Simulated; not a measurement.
Runs of the program on SnAs. Symmetry: Fm-3m, No. 225, cubic system. The conventional cell has a = 5.681 Å, b = 5.681 Å, c = 5.681 Å, α = 90.00°, β = 90.00°, γ = 90.00°. Sn (site symmetry m-3m) is surrounded by 6 As at 2.84 Å. Around As (site symmetry m-3m) lie 6 Sn at 2.84 Å.

```tsv
task	level	k mesh	cutoff (eV)	smearing	broadening	atoms under strain	q mesh	points for each segment of the path	gap on the mesh (eV)	pressure (GPa)
optical spectrum	BLYP+D3(BJ)	8 × 8 × 8	420	tetrahedron	0.05 eV	-	-	-	none	-
single point	RPBE	8 × 8 × 8	420	gaussian 0.02 eV	-	-	-	-	none	6.6
elastic constants	PBEsol	6 × 6 × 6	420	fermi-dirac 0.05 eV	-	relaxed	-	-	none	(a)
phonons	PBEsol	6 × 6 × 6	420	fermi-dirac 0.05 eV	-	-	2 × 2 × 2	8	none	-
single point	PBE	8 × 8 × 8	420	tetrahedron	-	-	-	-	none	4.8
single point	r2SCAN+rVV10	8 × 8 × 8	500	gaussian 0.1 eV	-	-	-	-	none	1.9
single point	LDA	8 × 8 × 8	420	gaussian 0.02 eV	-	-	-	-	none	(b)
single point	PBE	8 × 8 × 8	420	gaussian 0.05 eV	-	-	-	-	none	4.9
```

Alike in all rows: potentials or basis built-in PAW; no spin polarisation; cell as given.

Question: Estimate the missing entries.

Answer: (a) 1.1; (b) -0.3.

Caveats: the PAW data sets come from PBE, with cores solved anew for the run's functional, which leaves a small shift of forces and pressure (some runs); pairwise dispersion overbinds metals, which lowers pressure and volume (some runs); elastic constants of metals need much finer meshes, so these are rough (some runs); with tetrahedron occupations forces and stress needn't match the slope of the energy (some runs).

A k mesh can miss the band edges, and the runs leave out spin-orbit coupling on As, Sn.

A gap of «none» marks a metal or a gap under the smearing width.

Timing: 8 timed runs behind this needed 0.66 to 11 s of wall time each (median 1.6 s), on 2 threads of Intel Xeon Platinum 8375C (Ice Lake). For example: LDA single point (2 atoms), 0.66 s; RPBE single point (2 atoms), 0.69 s; PBE single point (2 runs, 2 atoms), 0.66 to 0.79 s each; PBEsol elastic-constant run (2 atoms), 3.5 s; PBEsol phonon run, 11 s. This isn't a like-for-like benchmark. The hosts were shared with other jobs. The program was a development build.
